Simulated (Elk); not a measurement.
Files that Elk wrote for ErAs, in atomic units. Theory: Elk 11.2.3 with local patches, DFT, PBE, all-electron APW+lo, Dirac cores, scalar-relativistic bands.

```
CELL_PARAMETERS angstrom
0.00000 2.87427 2.87427
2.87427 0.00000 2.87427
2.87427 2.87427 0.00000
ATOMIC_POSITIONS crystal
Er 0.50000 0.50000 0.50000
As 0.00000 0.00000 0.00000
```

The cell is the one relaxed in the Materials Project (mp-1688), not relaxed further here; entries there can be hypothetical.

Settings: a Γ-centred 10×10×10 k mesh, Fermi–Dirac smearing of 0.0272 eV, R·Kmax = 8 on the mean sphere radius, lmax = 10, spin-polarised from start moments Er1 up, ending with a cell moment of 2.76 μB; no run of a second program bears this one out, and levels, gaps and moments can depend on Elk's basis and start.

Semilocal functionals without a Hubbard term describe localised f shells poorly; where the shell is localised, the real material differs.

EVALCORE.OUT

```
Species :    1 (Er), atom :    1
 n =  1, l =  0, k =  1 :   -2105.790480    
 n =  2, l =  0, k =  1 :   -353.3279380    
 n =  2, l =  1, k =  1 :   -336.4897621    
 n =  2, l =  1, k =  2 :   -302.7935016    
 n =  3, l =  0, k =  1 :   -78.96371619    
 n =  3, l =  1, k =  1 :   -71.58273236    
 n =  3, l =  1, k =  2 :   -64.50557566    
 n =  3, l =  2, k =  2 :   -51.89611143    
 n =  3, l =  2, k =  3 :   -50.34976215    
 n =  4, l =  0, k =  1 :   -15.35328420    
 n =  4, l =  1, k =  1 :   -12.40356617    
 n =  4, l =  1, k =  2 :   -10.80787806    
 n =  4, l =  2, k =  2 :   -5.955474262    
 n =  4, l =  2, k =  3 :   -5.664891164    
Species :    2 (As), atom :    1
 n =  1, l =  0, k =  1 :   -430.0647853    
 n =  2, l =  0, k =  1 :   -54.13145891    
 n =  2, l =  1, k =  1 :   -48.30968022    
 n =  2, l =  1, k =  2 :   -46.96604455    
 n =  3, l =  0, k =  1 :   -6.509139703    
 n =  3, l =  1, k =  1 :   -4.553609500    
 n =  3, l =  1, k =  2 :   -4.369065647
```

LSJ.OUT

```
Expectation values are computed only over the muffin-tin
Species : 1 (Er)
 atom : 1
  L :   0.5330118747E-16 -0.7441274404E-17  0.1332271018E-14
  S :    0.000000000       0.000000000       1.330558695    
  J :   0.5330118747E-16 -0.7441274404E-17   1.330558695    
Species : 2 (As)
 atom : 1
  L :  -0.7211425263E-18 -0.9373230223E-19  0.8881724905E-15
  S :    0.000000000       0.000000000      0.1454966286E-01
  J :  -0.7211425263E-18 -0.9373230223E-19  0.1454966286E-01
```

LINENGY.OUT

```
Species : 1 (Er), atom : 1
 APW functions :
  l = 0, energy derivative = 0 :   0.1500000000    
  l = 1, energy derivative = 0 :   0.1500000000    
  l = 2, energy derivative = 0 :   0.1500000000    
  l = 3, energy derivative = 0 :   0.1500000000    
  l = 4, energy derivative = 0 :   0.1500000000    
  l = 5, energy derivative = 0 :   0.1500000000    
  l = 6, energy derivative = 0 :   0.1500000000    
  l = 7, energy derivative = 0 :   0.1500000000    
  l = 8, energy derivative = 0 :   0.1500000000    
  l = 9, energy derivative = 0 :   0.1500000000    
  l = 10, energy derivative = 0 :   0.1500000000    
 local-orbital functions :
  l.o. = 1, l = 0, energy derivative = 0 :   0.1500000000    
  l.o. = 1, l = 0, energy derivative = 1 :   0.1500000000    
  l.o. = 2, l = 1, energy derivative = 0 :   0.1500000000    
  l.o. = 2, l = 1, energy derivative = 1 :   0.1500000000    
  l.o. = 3, l = 2, energy derivative = 0 :   0.1500000000    
  l.o. = 3, l = 2, energy derivative = 1 :   0.1500000000    
  l.o. = 4, l = 3, energy derivative = 0 :   0.1500000000    
  l.o. = 4, l = 3, energy derivative = 1 :   0.1500000000    
  l.o. = 5, l = 3, energy derivative = 0 :   0.1500000000    
  l.o. = 5, l = 3, energy derivative = 0 :   0.1943215540    
  l.o. = 6, l = 0, energy derivative = 0 :   0.1500000000    
  l.o. = 6, l = 0, energy derivative = 0 :   -1.541361526    
  l.o. = 7, l = 1, energy derivative = 0 :   0.1500000000    
  l.o. = 7, l = 1, energy derivative = 0 :  -0.5803225169    
  l.o. = 8, l = 3, energy derivative = 0 :   0.1500000000    
  l.o. = 8, l = 3, energy derivative = 1 :   0.1500000000    
  l.o. = 8, l = 3, energy derivative = 2 :   0.1500000000    
Species : 2 (As), atom : 1
 APW functions :
  l = 0, energy derivative = 0 :   0.1500000000    
  l = 1, energy derivative = 0 :   0.1500000000    
  l = 2, energy derivative = 0 :   0.1500000000    
  l = 3, energy derivative = 0 :   0.1500000000    
  l = 4, energy derivative = 0 :   0.1500000000    
  l = 5, energy derivative = 0 :   0.1500000000    
  l = 6, energy derivative = 0 :   0.1500000000    
  l = 7, energy derivative = 0 :   0.1500000000    
  l = 8, energy derivative = 0 :   0.1500000000    
  l = 9, energy derivative = 0 :   0.1500000000    
  l = 10, energy derivative = 0 :   0.1500000000    
 local-orbital functions :
  l.o. = 1, l = 0, energy derivative = 0 :   0.1500000000    
  l.o. = 1, l = 0, energy derivative = 1 :   0.1500000000    
  l.o. = 2, l = 1, energy derivative = 0 :   0.1500000000    
  l.o. = 2, l = 1, energy derivative = 1 :   0.1500000000    
  l.o. = 3, l = 2, energy derivative = 0 :   0.1500000000    
  l.o. = 3, l = 2, energy derivative = 1 :   0.1500000000    
  l.o. = 4, l = 2, energy derivative = 0 :   0.1500000000    
  l.o. = 4, l = 2, energy derivative = 0 :   -1.012025128    
  l.o. = 5, l = 0, energy derivative = 0 :   0.1500000000    
  l.o. = 5, l = 0, energy derivative = 0 :   0.1503085730    
  l.o. = 6, l = 2, energy derivative = 0 :   0.1500000000    
  l.o. = 6, l = 2, energy derivative = 1 :   0.1500000000    
  l.o. = 6, l = 2, energy derivative = 2 :   0.1500000000
```

Task: The reference level, the Fermi level, lies at 0.23952 Ha. How far below it, in eV, is the 3p3/2 level of the first atom?

Result: 1761.8 eV.

Run time: the Elk run behind this (2 atoms in its input) needed 4.9 min (wall time) on one thread of Intel Xeon Platinum 8488C (Sapphire Rapids). Command: `OMP_NUM_THREADS=1 elk`. The host was shared with other jobs.
